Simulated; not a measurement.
# TiAu (P4/nmm): notebook

One crystal, TiAu, is run at these levels: LDA; tasks: single point, equation of state.

All numbers are computed with an electronic-structure code; they aren't measurements. Logs are shortened: lines on timing, memory, paths and dates and some standing lists are left out, and cuts for length are marked.

## (1) The crystal as given

It takes space group P4/nmm (No. 129, tetragonal). Conventional cell: a = 3.322 Å, b = 3.322 Å, c = 6.103 Å, α = 90.00°, β = 90.00°, γ = 90.00°. Au (site symmetry 4mm) is surrounded by 6 Ti at 2.72 to 3.08 Å and 4 Au at 2.90 Å. Around Ti (site symmetry 4mm) lie 6 Au at 2.72 to 3.08 Å and 4 Ti at 2.87 Å.

Measurements of this composition are mostly on another form, of space group No. 51.

## (2) Single point, LDA, 15.83 Å³/atom (volume scaled by 0.94)

Contents of input.yaml:

```yaml
crystal:
  lattice:
    - [3.254441881, 0.0, 0.0]
    - [0.0, 3.254441881, 0.0]
    - [0.0, 0.0, 5.9783375746]
  atoms:
    - { symbol: Au, position: [0.5, 0.0, 0.63965515] }
    - { symbol: Au, position: [0.0, 0.5, 0.36034485] }
    - { symbol: Ti, position: [0.5, 0.0, 0.13550115] }
    - { symbol: Ti, position: [0.0, 0.5, 0.86449885] }
hamiltonian:
  xc: lda
  pseudopotentials: { kind: paw }
kpoints:
  mp_grid: { grid: [8, 8, 5] }
scf:
  occupations: { method: fermi_dirac, width: 0.05 }
output:
  forces: true
  stress: true
  eigenvalues: true
  write_density: true
  write_potential: true
  elf: true
  volumetric_format: npy
```

Potentials or basis: built-in PAW.

Started as:

```console
$ dft run input.yaml --threads 2 --pin off --max-ram 5632MiB --backend cpu --events-out ev --progress --plain --runs-dir out
```

Standard output:

```text
Warning: RAYON_NUM_THREADS=2 ignored (pool sized by the plan → 2); use --threads N
Engine: dft, x86_64-unknown-linux-gnu
Pseudopotentials: kind: paw
Pseudopotential: Au, paw, valence charge 19, recommended cutoff 420 eV (normal), Au.paw
Pseudopotential: Ti, paw, valence charge 12, recommended cutoff 420 eV (normal), Ti.paw
Functional definition: SPW92
  exchange = slater_x
  correlation = pw_c
Crystal: 4 atoms, lattice volume = 63.319 Å³
Basis set: ecut = 420 eV, 1251 PW (Γ)
Bands: 38, of which v1, the nominal top of the filled ones, is band 31 counted from 1 (30 counted from 0)
Symmetry: 16 space group operations
Space group: P4/nmm (ITA 129), of the structure as read, at distance tolerance 4.0e-5 Å
k-points: 45 of 320
Non-local potential: Au, projectors of the file, l = 0: 3, l = 1: 2, l = 2: 2, l = 3: 1
Non-local potential: Ti, projectors of the file, l = 0: 3, l = 1: 2, l = 2: 3, l = 3: 1
PAW form: soft (Blöchl's): semilocal exchange-correlation on the pseudo side does not see the compensation charge
PAW frozen core: Au, regenerated for the run's functional, and the local potential with it (the file was generated under x = pbe(κ = 0.804, μ = 0.2195149727645171), c = pbe(β = 0.06672455060314922))
PAW frozen core: Ti, regenerated for the run's functional, and the local potential with it (the file was generated under x = pbe(κ = 0.804, μ = 0.2195149727645171), c = pbe(β = 0.06672455060314922))
PAW one-centre angular grid: Au, 590 points (default); XC on 64 Gauss nodes
PAW one-centre angular grid: Ti, 590 points (default); XC on 64 Gauss nodes
Initial density: superposition of atomic densities (neutral atoms: chi_scale 0, normalization atom), corrected by the library's trained network
Initial wavefunctions: pseudopotential atomic-orbital guess
Functional: x = slater, c = lda
SCF iter   1: F=—  HF=-30632.498690 eV  |F-HF|=—  |Δ(HF+E_count)|=         —  Δρ=1.05e-2  dr2=1.04e-1  ethr=1.77e-3  ⟨swp⟩=3.9  Hψ=5199  notcnv=0
preconditioner: auto → Kerker (q_TF=auto, 2.719 Å⁻¹)  [metal: Δε(μ)=0.031 eV  Ē_g=6.143 eV  σ=0.050 eV  W_gap=0.15  n_scr=16 (ndim 8)  ℏωp=25.6 eV  f_vac=0.000  D(μ)=2.82/eV (n_scr^D=20)]
SCF iter   2: F=—  HF=-30632.488509 eV  |F-HF|=—  |Δ(HF+E_count)|=   1.02e-2  Δρ=5.34e-3  dr2=3.93e-2  ethr=1.67e-4  ⟨swp⟩=2.0  Hψ=2337  notcnv=0  defer=33
SCF iter   3: F=—  HF=-30632.482484 eV  |F-HF|=—  |Δ(HF+E_count)|=   6.02e-3  Δρ=9.04e-4  dr2=3.06e-3  ethr=6.35e-5  ⟨swp⟩=2.0  Hψ=2137  notcnv=0  defer=33
SCF iter   4: F=—  HF=-30632.481999 eV  |F-HF|=—  |Δ(HF+E_count)|=   4.85e-4  Δρ=3.17e-4  dr2=7.67e-5  ethr=4.94e-6  ⟨swp⟩=2.0  Hψ=2294  notcnv=0  defer=33
SCF iter   5: F=—  HF=-30632.481983 eV  |F-HF|=—  |Δ(HF+E_count)|=   1.60e-5  Δρ=5.42e-5  dr2=3.16e-6  ethr=1.24e-7  ⟨swp⟩=2.1  Hψ=2225  notcnv=0  defer=33
SCF iter   6: F=—  HF=-30632.481983 eV  |F-HF|=—  |Δ(HF+E_count)|=   3.00e-7  Δρ=1.45e-5  dr2=1.36e-7  ethr=5.09e-9  ⟨swp⟩=2.0  Hψ=2337  notcnv=0  defer=33
SCF iter   7: F=-30632.481982 eV  HF=-30632.481983 eV  |F-HF|=7.91e-9  |Δ(HF+E_count)|=   1.65e-8  Δρ=4.39e-6  dr2=1.17e-8  ethr=1.61e-10  ⟨swp⟩=9.3  Hψ=9766  notcnv=0
SCF 1 converged in 7 iterations: F = -30632.481982 eV  dr2 = 1.17e-8
SCF converged after 7 iterations
Free energy (F): -30632.481982 eV
Harris-Foulkes:  -30632.481983 eV  (|F-HF|=7.91e-9)
Internal energy: -30632.461053 eV  (E = F + TS)
E sigma→0 (E₀):  -30632.471518 eV
Entropy (-TS):   -0.020930 eV (-5.232 meV/atom)
Fermi energy:    18.594588 eV
--- Per-component energies (eV) ---
  E_band       = -714.664880
  E_kinetic    = 1759.414575
  E_local      = -5180.583144  (includes V_loc(G=0)·N_el)
  E_nonlocal   = 179.235767
  E_hartree    = 2200.170991
  E_xc         = -651.814375
  E_vxc        = -799.928188  (∫ρ·V_xc dr)
  E_paw        = -20841.494177  (= ΣΔE_a)
  E_vpaw       = -1073.152828  (= ΣTr[D̂ρ^β])
  E_aug_tail   = 0.002765  (compensation charges beyond the density's cutoff)
  E_ewald      = -8099.090792
  E_core_change = 1.697336  (= ΣΔE_core)
  E_smearing   = -0.020930  (= −TS)
  E_closure    = -0.000000  (closes the sum)
  Σ components = -30632.481982   (vs F -30632.481982, Δ=0.00e0)
--- Forces (eV/Å), atoms counted from 1 ---
  atom   1  Au     0.00000000     0.00000000    -0.02796714
  atom   2  Au     0.00000000     0.00000000     0.02796714
  atom   3  Ti     0.00000000     0.00000000    -0.10851263
  atom   4  Ti     0.00000000     0.00000000     0.10851263
  max |Σ_I F_I| component: 0.00e0 eV/Å
--- Stress (GPa, compression-positive) ---
        2.394211       0.000000       0.000000
        0.000000       2.394211       0.000000
        0.000000       0.000000       0.799819
  P = ⅓ Tr σ = 1.8627 GPa (18.627 kbar)
--- Band table (eV; the first three rows and the last of 45) ---
  k-point 0: bands = ["-87.9045", "-87.8946", "-39.2551", "-39.2186", "-39.2186", "-39.1772", "-39.1452", "-39.1452", "-37.7584", "-37.6369", "-14.4493", "-14.3214", "-14.3214", "-14.2091", "-14.0763", "-14.0763", "9.2794", "11.6331", "11.6642", "13.2949", "13.2949", "13.3613", "13.4380", "13.5865", "14.1949", "14.5005", "14.5005", "14.7839", "16.4589", "17.5972", "19.1201", "19.1201", "20.0012", "20.0896", "20.9569", "20.9757", "20.9757", "21.4290"]
  k-point 1: bands = ["-87.9045", "-87.8946", "-39.2542", "-39.2186", "-39.2186", "-39.1784", "-39.1452", "-39.1452", "-37.7571", "-37.6378", "-14.4489", "-14.3216", "-14.3216", "-14.2109", "-14.0762", "-14.0762", "9.4186", "11.6594", "11.6949", "13.2100", "13.2874", "13.2874", "13.3021", "13.4481", "14.1044", "14.5371", "14.5371", "14.7651", "16.7786", "17.6813", "19.1586", "19.1586", "20.0402", "20.0414", "20.6592", "20.6592", "20.8412", "21.5288"]
  k-point 2: bands = ["-87.9045", "-87.8946", "-39.2527", "-39.2186", "-39.2186", "-39.1806", "-39.1452", "-39.1452", "-37.7549", "-37.6393", "-14.4481", "-14.3218", "-14.3218", "-14.2137", "-14.0759", "-14.0759", "9.6975", "11.6875", "11.7051", "12.6735", "13.2050", "13.2761", "13.2761", "13.4650", "14.0224", "14.5967", "14.5967", "14.7342", "17.1297", "17.8222", "19.2660", "19.2660", "19.9567", "20.1067", "20.1766", "20.1766", "20.6883", "21.4751"]
  k-point 44: bands = ["-87.8985", "-87.8985", "-39.2546", "-39.2546", "-39.2074", "-39.2074", "-39.1577", "-39.1577", "-37.6808", "-37.6808", "-14.4922", "-14.4922", "-14.3066", "-14.3066", "-14.1375", "-14.1375", "11.8112", "11.8112", "12.2644", "12.2644", "13.8868", "13.8868", "14.1554", "14.1554", "15.1102", "15.1102", "16.2608", "16.2608", "17.1016", "17.1016", "17.7984", "17.7984", "20.1277", "20.1277", "21.2463", "21.2463", "22.1331", "22.1331"]
```

Run time: 6 s. Hardware: 2 threads of Intel Xeon at 2.50GHz (Skylake/Cascade Lake), shared host; peak memory 0.42 GiB.

Results:

```yaml
Free_energy: -30632.4820 eV
Pressure: 1.9 GPa
Largest_force: 0.109 eV/Å
Band_gap_on_the_k_mesh: none (metal or under the smearing width)
```

Caveat: the PAW data sets come from PBE, with cores solved anew for the run's functional, which leaves a small shift of forces and pressure.

## (3) Single point, LDA, 16.17 Å³/atom (volume scaled by 0.96)

Changes to input.yaml since step 2:

```diff
@@ -2,5 +2,5 @@
   lattice:
-    - [3.254441881, 0.0, 0.0]
-    - [0.0, 3.254441881, 0.0]
-    - [0.0, 0.0, 5.9783375746]
+    - [3.277361241, 0.0, 0.0]
+    - [0.0, 3.277361241, 0.0]
+    - [0.0, 0.0, 6.0204399306]
   atoms:
@@ -21,5 +21 @@
   eigenvalues: true
-  write_density: true
-  write_potential: true
-  elf: true
-  volumetric_format: npy
```

Potentials or basis: built-in PAW.

Started as:

```console
$ dft run input.yaml --threads 2 --pin off --max-ram 5632MiB --backend cpu --events-out ev --progress --plain --runs-dir out
```

It took 4.9 s on 2 threads of Intel Xeon at 2.50GHz (Skylake/Cascade Lake), shared host; peak memory 0.42 GiB.

The run converged. Its results:

```
Free energy            : -30632.4816 eV
Pressure               : -1.9 GPa
Largest force          : 0.041 eV/Å
Band gap on the k mesh : none (metal or under the smearing width)
```

Caveat: the PAW data sets come from PBE, with cores solved anew for the run's functional, which leaves a small shift of forces and pressure.

## (4) Single point, LDA, 16.50 Å³/atom (volume scaled by 0.98)

Changes to input.yaml since step 3:

```diff
@@ -2,5 +2,5 @@
   lattice:
-    - [3.277361241, 0.0, 0.0]
-    - [0.0, 3.277361241, 0.0]
-    - [0.0, 0.0, 6.0204399306]
+    - [3.2999644465, 0.0, 0.0]
+    - [0.0, 3.2999644465, 0.0]
+    - [0.0, 0.0, 6.0619615181]
   atoms:
```

Started as:

```console
$ dft run input.yaml --threads 2 --pin off --max-ram 5632MiB --backend cpu --events-out ev --progress --plain --runs-dir out
```

Wall time 5.2 s (2 threads of Intel Xeon at 2.50GHz (Skylake/Cascade Lake), shared host); peak memory 0.42 GiB.

It converged, with:

```
Free energy            : -30632.4516 eV
Pressure               : -5.2 GPa
Largest force          : 0.025 eV/Å
Band gap on the k mesh : none (metal or under the smearing width)
```

Caveat: the PAW data sets come from PBE, with cores solved anew for the run's functional, which leaves a small shift of forces and pressure.

## (5) Single point, LDA, 16.84 Å³/atom

Changes to input.yaml since step 4:

```diff
@@ -2,5 +2,5 @@
   lattice:
-    - [3.2999644465, 0.0, 0.0]
-    - [0.0, 3.2999644465, 0.0]
-    - [0.0, 0.0, 6.0619615181]
+    - [3.32226218, 0.0, 0.0]
+    - [0.0, 3.32226218, 0.0]
+    - [0.0, 0.0, 6.10292196]
   atoms:
```

Started as:

```console
$ dft run input.yaml --threads 2 --pin off --max-ram 5632MiB --backend cpu --events-out ev --progress --plain --runs-dir out
```

Wall time 5.4 s (2 threads of Intel Xeon at 2.50GHz (Skylake/Cascade Lake), shared host); peak memory 0.42 GiB.

Results (log left out):

```yaml
Free_energy: -30632.3954 eV
Pressure: -8.1 GPa
Largest_force: 0.069 eV/Å
Band_gap_on_the_k_mesh: none (metal or under the smearing width)
```

Caveat: the PAW data sets come from PBE, with cores solved anew for the run's functional, which leaves a small shift of forces and pressure.

## (6) Single point, LDA, 17.18 Å³/atom (volume scaled by 1.02)

Changes to input.yaml since step 5:

```diff
@@ -2,5 +2,5 @@
   lattice:
-    - [3.32226218, 0.0, 0.0]
-    - [0.0, 3.32226218, 0.0]
-    - [0.0, 0.0, 6.10292196]
+    - [3.3442645575, 0.0, 0.0]
+    - [0.0, 3.3442645575, 0.0]
+    - [0.0, 0.0, 6.1433398396]
   atoms:
```

Potentials or basis: built-in PAW.

Started as:

```console
$ dft run input.yaml --threads 2 --pin off --max-ram 5632MiB --backend cpu --events-out ev --progress --plain --runs-dir out
```

It took 5.2 s on 2 threads of Intel Xeon at 2.50GHz (Skylake/Cascade Lake), shared host; peak memory 0.42 GiB.

The run converged. Its results:

* Free energy: -30632.3161 eV
* Pressure: -10.7 GPa
* Largest force: 0.113 eV/Å
* Band gap on the k mesh: none (metal or under the smearing width)

Caveat: the PAW data sets come from PBE, with cores solved anew for the run's functional, which leaves a small shift of forces and pressure.

## (7) Single point, LDA, 17.51 Å³/atom (volume scaled by 1.04)

Changes to input.yaml since step 6:

```diff
@@ -2,5 +2,5 @@
   lattice:
-    - [3.3442645575, 0.0, 0.0]
-    - [0.0, 3.3442645575, 0.0]
-    - [0.0, 0.0, 6.1433398396]
+    - [3.3659811696, 0.0, 0.0]
+    - [0.0, 3.3659811696, 0.0]
+    - [0.0, 0.0, 6.1832327746]
   atoms:
```

Started as:

```console
$ dft run input.yaml --threads 2 --pin off --max-ram 5632MiB --backend cpu --events-out ev --progress --plain --runs-dir out
```

Run time: 5.1 s. Hardware: 2 threads of Intel Xeon at 2.50GHz (Skylake/Cascade Lake), shared host; peak memory 0.42 GiB.

Results (log left out):

```yaml
Free_energy: -30632.2164 eV
Pressure: -13.0 GPa
Largest_force: 0.152 eV/Å
Band_gap_on_the_k_mesh: none (metal or under the smearing width)
```

Caveat: the PAW data sets come from PBE, with cores solved anew for the run's functional, which leaves a small shift of forces and pressure.

## (8) Single point, LDA, 17.85 Å³/atom (volume scaled by 1.06)

Changes to input.yaml since step 7:

```diff
@@ -2,5 +2,5 @@
   lattice:
-    - [3.3659811696, 0.0, 0.0]
-    - [0.0, 3.3659811696, 0.0]
-    - [0.0, 0.0, 6.1832327746]
+    - [3.3874211182, 0.0, 0.0]
+    - [0.0, 3.3874211182, 0.0]
+    - [0.0, 0.0, 6.2226174847]
   atoms:
```

Started as:

```console
$ dft run input.yaml --threads 2 --pin off --max-ram 5632MiB --backend cpu --events-out ev --progress --plain --runs-dir out
```

It took 5.6 s on 2 threads of Intel Xeon at 2.50GHz (Skylake/Cascade Lake), shared host; peak memory 0.42 GiB.

Results (log left out):

```yaml
Free_energy: -30632.0987 eV
Pressure: -15.0 GPa
Largest_force: 0.184 eV/Å
Band_gap_on_the_k_mesh: none (metal or under the smearing width)
```

Caveat: the PAW data sets come from PBE, with cores solved anew for the run's functional, which leaves a small shift of forces and pressure.

## (9) Equation of state, LDA

Potentials or basis: built-in PAW.

No new run: the results of the series are fitted here.

What came out:

```yaml
Equilibrium_volume: 15.99 Å³/atom
Bulk_modulus_at_fixed_shape_and_positions: 178 GPa
Pressure_derivative_of_the_bulk_modulus: 4.9
```

Energy against volume, from the lowest point:
```tsv
volume (Å³/atom)	energy (meV/atom)
15.830	0.00
16.167	0.10
16.503	7.60
16.840	21.64
17.177	41.47
17.514	66.40
17.851	95.83
```

Caveat: the cell was scaled at fixed shape and fractional positions, which overstates the stiffness of a crystal with free parameters, most of all of layers and chains.
